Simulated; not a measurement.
Runs of the program on NiO2. The structure is trigonal, space group R-3m (No. 166). The conventional cell has a = 2.804 Å, b = 2.804 Å, c = 20.923 Å, α = 90.00°, β = 90.00°, γ = 120.00°. Ni (site symmetry -3m) has 6 O at 1.88 Å as nearest neighbours. O (site symmetry 3m) is surrounded by 3 Ni at 1.88 Å. The cell comes from a database or a generator and needn't be the stable form of this composition.

```csv
task,level,cell,points for each segment of the path,gap on the mesh (eV),pressure (GPa),moment (μB),relaxed volume (Å³/atom),largest force (eV/Å)
relaxation of cell and atoms,LDA,relaxed,-,1.27,0.0,0.00,15.37,0.01
band structure,PBEsol,as given,14,1.25,-3.8,0.00,-,0.50
band structure,revPBE,as given,14,1.34,(b),0.00,-,0.21
band structure,LDA,as given,14,1.19,-7.9,0.00,-,0.98
relaxation of cell and atoms,PBEsol,relaxed,-,1.28,0.0,0.00,(d),-
band structure,BLYP,as given,14,(a),(c),0.00,-,0.28
```

Alike in all rows: potentials or basis built-in PAW; spin collinear, ferromagnetic start; k mesh 11 × 11 × 11; cutoff (eV) 420; smearing fermi-dirac 0.05 eV.

**Question.** Estimate the missing entries.

**Answer.** (a) 1.39; (b) 3.1; (c) 4.6; (d) 15.61.

Caveats: the PAW data sets come from PBE, with cores solved anew for the run's functional, which leaves a small shift of forces and pressure; the starting moments weren't kept; odd divisions of the mesh miss points on the zone boundary, where band edges often lie, so the gap on the mesh can be too wide (some runs); the plane-wave basis is chosen anew once the cell has moved, so the energies of steps on either side of that aren't comparable (some runs).

A k mesh can miss the band edges.

Runs at the PBE level aren't shown here.

Wall times with 3 atoms in the input: BLYP band structure, 34 s; LDA band structure, 36 s; revPBE band structure, 36 s; PBEsol band structure, 43 s; PBEsol cell relaxation, 2.8 min; LDA cell relaxation, 3.1 min. They ran on 2 threads of Intel Xeon at 2.5 GHz (Skylake/Cascade Lake). Launch command: `dft run input.yaml --threads 2 --pin off --max-ram 5632MiB --backend cpu --events-out ev --progress --plain --runs-dir out`. The times give a sense of scale, and aren't a controlled comparison. The hosts were shared, and the program was a development build.
